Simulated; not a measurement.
# K3SbS4: ab initio molecular dynamics

The task, for K3SbS4: run short molecular dynamics at set temperatures.

Computed with an electronic-structure code (DFT PBE, scalar-relativistic, plane waves, PAW, unless a step's input says otherwise).

## Step 1: Starting point

The structure is cubic, space group I-43m (No. 217). Conventional cell: a = 7.756 Å, b = 7.756 Å, c = 7.756 Å, α = 90.00°, β = 90.00°, γ = 90.00°. Around K (site symmetry -42m) lie 4 S at 3.17 Å. Sb (site symmetry -43m) is surrounded by 4 S at 2.36 Å. S (site symmetry 3m) has 1 Sb at 2.36 Å and 3 K at 3.17 Å as nearest neighbours.

Coordinates:

```
CELL_PARAMETERS angstrom
-3.87797 3.87797 3.87797
3.87797 -3.87797 3.87797
3.87797 3.87797 -3.87797
ATOMIC_POSITIONS crystal
K 0.50000 0.00000 0.50000
K 0.00000 0.50000 0.50000
K 0.50000 0.50000 0.00000
Sb 0.00000 0.00000 0.00000
S 0.64876 0.64876 0.64876
S 0.00000 0.35124 0.00000
S 0.35124 0.00000 0.00000
S 0.00000 0.00000 0.35124
```

Source of the structure: the Materials Project (structure only).

## Step 2: A first look at the start

Input file input.yaml:

```yaml
crystal:
  lattice:
    - [-3.8779684723, 3.8779684723, 3.8779684723]
    - [3.8779684723, -3.8779684723, 3.8779684723]
    - [3.8779684723, 3.8779684723, -3.8779684723]
  atoms:
    - { symbol: K, position: [0.5, 0.0, 0.5] }
    - { symbol: K, position: [0.0, 0.5, 0.5] }
    - { symbol: K, position: [0.5, 0.5, 0.0] }
    - { symbol: Sb, position: [0.0, 0.0, 0.0] }
    - { symbol: S, position: [0.64875918, 0.64875918, 0.64875918] }
    - { symbol: S, position: [0.0, 0.35124082, 0.0] }
    - { symbol: S, position: [0.35124082, 0.0, 0.0] }
    - { symbol: S, position: [0.0, 0.0, 0.35124082] }
basis:
  ecutwfc: 420
kpoints:
  mp_grid: { grid: [4, 4, 4] }
hamiltonian:
  xc: pbe
scf:
  occupations: { method: gaussian, width: 0.1 }
output:
  forces: true
  stress: true
  eigenvalues: true
```

Command:

```console
> dft run input.yaml --threads 4 --pin off --max-ram 5120MiB --backend cpu --events-out ev --progress --plain --runs-dir out
```

Log, shortened:

```text
[...]
SCF converged after 6 iterations
Free energy (F): -14713.203134 eV
[...]
E sigma→0 (E₀):  -14713.203134 eV
Fermi energy:    4.657220 eV
[...]
--- Forces (eV/Å), atoms counted from 1 ---
  atom   1  K      0.00000000     0.00000000    -0.00000000
  atom   2  K     -0.00000000    -0.00000000     0.00000000
  atom   3  K      0.00000000    -0.00000000     0.00000000
  atom   4  Sb     0.00000000     0.00000000    -0.00000000
  atom   5  S     -0.12819561    -0.12819561    -0.12819561
  atom   6  S      0.12819561    -0.12819561     0.12819561
  atom   7  S     -0.12819561     0.12819561     0.12819561
  atom   8  S      0.12819561     0.12819561    -0.12819561
[...]
--- Stress (GPa, compression-positive) ---
        1.135482      -0.000000      -0.000000
        0.000000       1.135482      -0.000000
       -0.000000      -0.000000       1.135482
  P = ⅓ Tr σ = 1.1355 GPa (11.355 kbar)
--- Band table (eV; the first three rows and the last of 8) ---
[...]
```

Wall time 3.2 s (4 threads of Arm Neoverse N1, shared host); peak memory 0.52 GiB.

The cell is taken as given, not relaxed at this level.

## Step 3: The perfect supercell on the trajectory's mesh

Input file input.yaml:

```yaml
crystal:
  lattice:
    - [7.7559369446, 0.0, 0.0]
    - [0.0, 7.7559369446, 0.0]
    - [0.0, 0.0, 7.7559369446]
  atoms:
    - { symbol: K, position: [0.0, 0.5, 0.0] }
    - { symbol: K, position: [0.5, 0.0, 0.5] }
    - { symbol: K, position: [0.5, 0.0, 0.0] }
    - { symbol: K, position: [0.0, 0.5, 0.5] }
    - { symbol: K, position: [0.0, 0.0, 0.5] }
    - { symbol: K, position: [0.5, 0.5, 0.0] }
    - { symbol: Sb, position: [0.0, 0.0, 0.0] }
    - { symbol: Sb, position: [0.5, 0.5, 0.5] }
    - { symbol: S, position: [0.32437959, 0.32437959, 0.32437959] }
    - { symbol: S, position: [0.82437959, 0.82437959, 0.82437959] }
    - { symbol: S, position: [0.17562041, 0.82437959, 0.17562041] }
    - { symbol: S, position: [0.67562041, 0.32437959, 0.67562041] }
    - { symbol: S, position: [0.82437959, 0.17562041, 0.17562041] }
    - { symbol: S, position: [0.32437959, 0.67562041, 0.67562041] }
    - { symbol: S, position: [0.17562041, 0.17562041, 0.82437959] }
    - { symbol: S, position: [0.67562041, 0.67562041, 0.32437959] }
  symmetry: { detect: false }
basis:
  ecutwfc: 420
kpoints:
  mp_grid: { grid: [2, 2, 2], shift: [0.5, 0.5, 0.5] }
hamiltonian:
  xc: pbe
scf:
  occupations: { method: gaussian, width: 0.1 }
output:
  forces: true
  stress: true
  eigenvalues: true
```

Command:

```console
> dft run input.yaml --threads 4 --pin off --max-ram 5120MiB --backend cpu --events-out ev --progress --plain --runs-dir out
```

Log, shortened:

```text
Warning: RAYON_NUM_THREADS=4 ignored (pool sized by the plan → 4); use --threads N
[...]
Pseudopotentials: kind: paw
Pseudopotential: K, paw, valence charge 9, recommended cutoff 420 eV (normal), K.paw
Pseudopotential: Sb, paw, valence charge 15, recommended cutoff 420 eV (normal), Sb.paw
Pseudopotential: S, paw, valence charge 6, recommended cutoff 420 eV (normal), S.paw
Functional definition: PBE
[...]
Crystal: 16 atoms, lattice volume = 466.555 Å³
Basis set: ecut = 420 eV, 9045 PW (Γ), exchange–correlation on 108×108×108 points (8 copies of the dense FFT grid, shifted against one another)
Bands: 82, of which v1, the nominal top of the filled ones, is band 66 counted from 1 (65 counted from 0)
Symmetry: 1 space group operations
k-points: 4 of 8 (time reversal used)
[...]
SCF iter   1: F=—  HF=-29426.411450 eV  |F-HF|=—  |Δ(HF+E_count)|=         —  Δρ=6.44e-4  dr2=3.31e-3  ethr=1.77e-3  ⟨swp⟩=15.0  Hψ=1782  notcnv=0  defer=12
[...]
SCF iter   6: F=-29426.405813 eV  HF=-29426.405813 eV  |F-HF|=1.28e-8  |Δ(HF+E_count)|=   2.76e-7  Δρ=2.56e-6  dr2=4.50e-8  ethr=7.58e-11  ⟨swp⟩=11.0  Hψ=1348  notcnv=0
[...]
SCF converged after 6 iterations
Free energy (F): -29426.405813 eV
[...]
E sigma→0 (E₀):  -29426.405813 eV
Fermi energy:    4.737701 eV
[...]
--- Forces (eV/Å), atoms counted from 1 ---
  atom   1  K      0.00000735    -0.00001433     0.00000067
  atom   2  K     -0.00000600    -0.00001867    -0.00000293
  atom   3  K     -0.00000676     0.00001075     0.00000175
  atom   4  K      0.00000893     0.00000862    -0.00000027
  atom   5  K      0.00000269     0.00000843    -0.00000258
  atom   6  K     -0.00000500     0.00001008     0.00000248
  atom   7  Sb    -0.00000987    -0.00005722    -0.00001072
  atom   8  Sb     0.00001941    -0.00005235     0.00000611
[...]
--- Stress (GPa, compression-positive) ---
        1.136672      -0.000001      -0.000017
       -0.000001       1.136672       0.000002
       -0.000017       0.000002       1.136673
  P = ⅓ Tr σ = 1.1367 GPa (11.367 kbar)
--- Band table (eV) ---
[...]
```

It took 7.5 s on 4 threads of Arm Neoverse N1, shared host; peak memory 0.96 GiB.

## Step 4: A trajectory at 2600 K

28 steps of 6 fs with a Langevin thermostat, velocities drawn for 2600 K, at 1.10 times the reference volume.

Changes to input.yaml since step 3:

```diff
@@ -2,5 +2,5 @@
   lattice:
-    - [7.7559369446, 0.0, 0.0]
-    - [0.0, 7.7559369446, 0.0]
-    - [0.0, 0.0, 7.7559369446]
+    - [8.0062994846, 0.0, 0.0]
+    - [0.0, 8.0062994846, 0.0]
+    - [0.0, 0.0, 8.0062994846]
   atoms:
@@ -22,3 +22,2 @@
     - { symbol: S, position: [0.67562041, 0.67562041, 0.32437959] }
-  symmetry: { detect: false }
 basis:
@@ -30,3 +29,5 @@
 scf:
-  occupations: { method: gaussian, width: 0.1 }
+  occupations: { method: fermi_dirac, width: 0.2241 }
+  lower_state_search: "off"
+  convergence: { dr2_threshold: 1.0e-07 }
 output:
@@ -34,2 +35,9 @@
   stress: true
-  eigenvalues: true
+md:
+  timestep: 6.0
+  n_steps: 28
+  ensemble: nvt_langevin
+  temperature: 2600.0
+  initial_velocities: maxwell_boltzmann
+  seed: 80008
+  friction: 0.005
```

Command:

```console
> dft run input.yaml --threads 4 --pin off --max-ram 5120MiB --backend cpu --events-out ev --progress --plain --runs-dir out
```

Log, shortened:

```text
Warning: md: disabling space-group detection — thermal motion breaks the input geometry's symmetry, so no spatial operation reduces the k-mesh or symmetrises the density; time reversal is kept, so that k and −k are solved as one point where they differ and the mesh holds both, and exact [...]
Warning: output.stress: scf.convergence.dr2_threshold = 1e-7 eV (the SCF's general default) is looser than the 1.6e-9 eV advised for a printed stress (1e-10 eV for each atom of the cell: 16). What an SCF threshold leaves in a stress goes as its square root, and in the free energy as the [...]
Warning: RAYON_NUM_THREADS=4 ignored (pool sized by the plan → 4); use --threads N
band count auto-derived: 88 (N_el = 132.0; filled up to band 66; 82 by the electrons, moments and atoms)
[...]
[... 5 set-up lines as earlier in the session ...]
[...]
Crystal: 16 atoms, lattice volume = 513.210 Å³
[...]
md step    27: t =   162.00 fs  T =  1259.5 K  F+E_penalty+E_count = -29422.52172920 eV  E_kin = 2.604794 eV  P_inst = 1.8509 GPa  (7 SCF iters)
[...]
md step    28: t =   168.00 fs  T =  1412.9 K  F+E_penalty+E_count = -29422.56072233 eV  E_kin = 2.922200 eV  P_inst = 1.7500 GPa  (8 SCF iters)
SCF converged after 8 iterations
Free energy (F): -29422.560722 eV
[...]
E sigma→0 (E₀):  -29422.422423 eV
Entropy (-TS):   -0.276598 eV (-17.287 meV/atom)
Fermi energy:    3.953789 eV
[...]
--- Forces (eV/Å), atoms counted from 1 ---
  atom   1  K      1.05937091    -0.63746524    -1.06882985
  atom   2  K     -0.19864952     0.69418221     0.22723752
  atom   3  K     -0.20982459     2.00296493    -0.21221341
  atom   4  K      1.21252481     0.29995036     0.05164490
  atom   5  K      0.05871571     0.49378367     0.95150095
  atom   6  K     -0.03354020    -1.65448527    -0.41286692
  atom   7  Sb    -0.78372367    -0.74911369    -2.21506157
  atom   8  Sb    -1.84061033    -2.20771440     2.65693265
[...]
--- Stress (GPa, compression-positive) ---
        0.803912       0.246418      -2.446118
        0.246418       1.947020       0.530274
       -2.446118       0.530274       0.674460
  P = ⅓ Tr σ = 1.1418 GPa (11.418 kbar)
--- MD trajectory: 28 steps, t = 0.0 → 168.0 fs ---
  final state: T = 1412.9 K   F+E_penalty+E_count = -29422.56072233 eV   E_kin = 2.922200 eV
```

Run time: 4.4 min. Hardware: 4 threads of Arm Neoverse N1, shared host; peak memory 1.2 GiB.

## Step 5: Traces and frames

Step by step (energy changes from step 0; pressure with its kinetic part):

| time (fs) | T (K) | potential (meV/atom) | pressure (GPa) |
| --- | --- | --- | --- |
| 0.0 | 2438 | 0.0 | -0.8 |
| 6.0 | 2119 | 14.2 | -1.0 |
| 12.0 | 2044 | 45.9 | -0.9 |
| 18.0 | 1972 | 91.8 | -0.6 |
| 24.0 | 1412 | 144.3 | -0.3 |
| 30.0 | 984 | 186.4 | -0.1 |
| 36.0 | 789 | 210.3 | 0.2 |
| 42.0 | 602 | 217.6 | 0.4 |
| 48.0 | 683 | 210.3 | 0.4 |
| 54.0 | 778 | 193.8 | 0.2 |
| 60.0 | 981 | 172.9 | 0.1 |
| 66.0 | 1129 | 150.6 | 0.0 |
| 72.0 | 1515 | 128.7 | 0.2 |
| 78.0 | 1618 | 116.1 | 0.5 |
| 84.0 | 1648 | 120.2 | 0.9 |
| 90.0 | 1726 | 127.6 | 1.2 |
| 96.0 | 1770 | 124.7 | 1.3 |
| 102.0 | 2034 | 112.7 | 1.4 |
| 108.0 | 2213 | 96.7 | 1.4 |
| 114.0 | 2131 | 90.1 | 1.3 |
| 120.0 | 2088 | 98.1 | 1.4 |
| 126.0 | 1866 | 114.6 | 1.4 |
| 132.0 | 1779 | 134.6 | 1.6 |
| 138.0 | 1516 | 154.8 | 1.5 |
| 144.0 | 1389 | 178.5 | 1.6 |
| 150.0 | 1195 | 205.3 | 1.7 |
| 156.0 | 1135 | 226.3 | 1.8 |
| 162.0 | 1260 | 234.5 | 1.9 |
| 168.0 | 1413 | 232.1 | 1.8 |

Positions and forces at chosen times:

```xyz
16
Lattice="8.006 0.000 0.000 0.000 8.006 0.000 0.000 0.000 8.006" Properties=species:S:1:pos:R:3:forces:R:3 pbc="T T T" time_fs=114.0 T_K=2131
K     0.074    3.833    0.760    0.169    0.081   -0.473
K     4.298    0.430    3.659   -0.540   -0.955   -0.325
K     3.937   -0.241   -0.195    0.162    0.324    0.228
K     0.225    3.520    4.120    0.199   -0.001    0.281
K    -0.380   -0.429    4.052    0.583    0.157   -0.586
K     3.922    4.308   -0.284    0.400   -0.671    0.725
Sb    0.045   -0.210   -0.013    0.460    1.452    0.467
Sb    4.362    4.123    3.770   -0.396    0.725   -1.152
S     2.884    2.808    2.421   -0.231    0.310   -0.093
S     6.498    6.822    6.564   -0.229   -1.039    0.327
S     1.523    6.599    1.486   -0.443   -0.032   -0.403
S     5.397    2.574    5.088    1.170   -0.171    1.147
S     6.636    1.299    1.421    0.594   -0.743   -0.481
S     3.212    5.487    5.299   -0.587    0.699   -0.998
S     1.554    0.950    6.438   -0.784    0.153    0.432
S     5.796    5.386    2.213   -0.526   -0.288    0.904
16
Lattice="8.006 0.000 0.000 0.000 8.006 0.000 0.000 0.000 8.006" Properties=species:S:1:pos:R:3:forces:R:3 pbc="T T T" time_fs=168.0 T_K=1413
K     0.044    4.056    0.625    1.059   -0.637   -1.069
K     4.468   -0.260    3.439   -0.199    0.694    0.227
K     4.081   -0.603   -0.238   -0.210    2.003   -0.212
K     0.133    3.498    4.250    1.213    0.300    0.052
K    -0.160   -0.755    3.580    0.059    0.494    0.952
K     4.106    4.735   -0.291   -0.034   -1.654   -0.413
Sb    0.159   -0.037   -0.113   -0.784   -0.749   -2.215
Sb    4.547    4.147    3.389   -1.841   -2.208    2.657
S     2.659    3.105    2.342    0.802   -0.351   -0.820
S     6.383    6.632    6.298    1.414   -0.215    0.762
S     1.626    6.972    1.423    0.445   -0.785   -0.432
S     5.735    2.412    4.905   -1.801    0.657   -0.652
S     6.648    1.106    1.173   -0.474    0.771    0.546
S     2.928    5.459    4.718    0.860    0.167    0.198
S     1.390    0.867    6.102    0.150    0.340    0.411
S     6.161    5.169    2.118   -0.661    1.174    0.010
```

Pair distribution functions g(r) over the second half, up to half the cell's height:

| r (Å) | S-Sb | K-S | K-K | K-Sb |
| --- | --- | --- | --- | --- |
| 2.05 | 0.0 | 0.0 | 0.0 | 0.0 |
| 2.15 | 2.2 | 0.0 | 0.0 | 0.0 |
| 2.25 | 3.4 | 0.0 | 0.0 | 0.0 |
| 2.35 | 12.0 | 0.0 | 0.0 | 0.0 |
| 2.45 | 11.9 | 0.0 | 0.0 | 0.0 |
| 2.55 | 3.9 | 0.3 | 0.0 | 0.0 |
| 2.65 | 0.7 | 0.8 | 0.2 | 0.0 |
| 2.75 | 1.1 | 0.9 | 0.2 | 0.0 |
| 2.85 | 0.0 | 1.6 | 0.2 | 0.0 |
| 2.95 | 0.0 | 1.7 | 0.3 | 0.0 |
| 3.05 | 0.0 | 1.6 | 0.2 | 0.0 |
| 3.15 | 0.0 | 3.0 | 0.1 | 0.0 |
| 3.25 | 0.0 | 2.6 | 0.6 | 0.0 |
| 3.35 | 0.0 | 4.0 | 1.2 | 0.0 |
| 3.45 | 0.0 | 2.6 | 1.5 | 0.6 |
| 3.55 | 0.0 | 1.9 | 0.5 | 0.2 |
| 3.65 | 0.0 | 1.5 | 0.8 | 0.7 |
| 3.75 | 0.0 | 1.6 | 0.5 | 2.3 |
| 3.85 | 0.0 | 1.8 | 1.5 | 2.0 |
| 3.95 | 0.7 | 1.4 | 1.4 | 6.4 |

## Step 6: What came out

```
                                                 quantity                       value
               mean temperature, second half (2600 K run)        1677 K, spread 339 K
                  mean pressure, second half (2600 K run)                     1.5 GPa
mean potential energy above the perfect cell (2600 K run)                158 meV/atom
       mean square move, first to last frame (2600 K run)  K 0.50, S 0.24, Sb 0.17 Å²
```

Over the second half of the 2600 K run the temperature averages 1677 K, with a standard deviation of 339 K. Among the stored frames no atom gets farther than 0.9 Å from its first place (drift of the whole removed), against a shortest distance of 2.44 Å, so within this short run the atoms stay near their sites. The time step is on the long side for these atoms. The trajectories are far too short for converged averages. Spin-orbit coupling is left out, which matters for the bands of Sb.
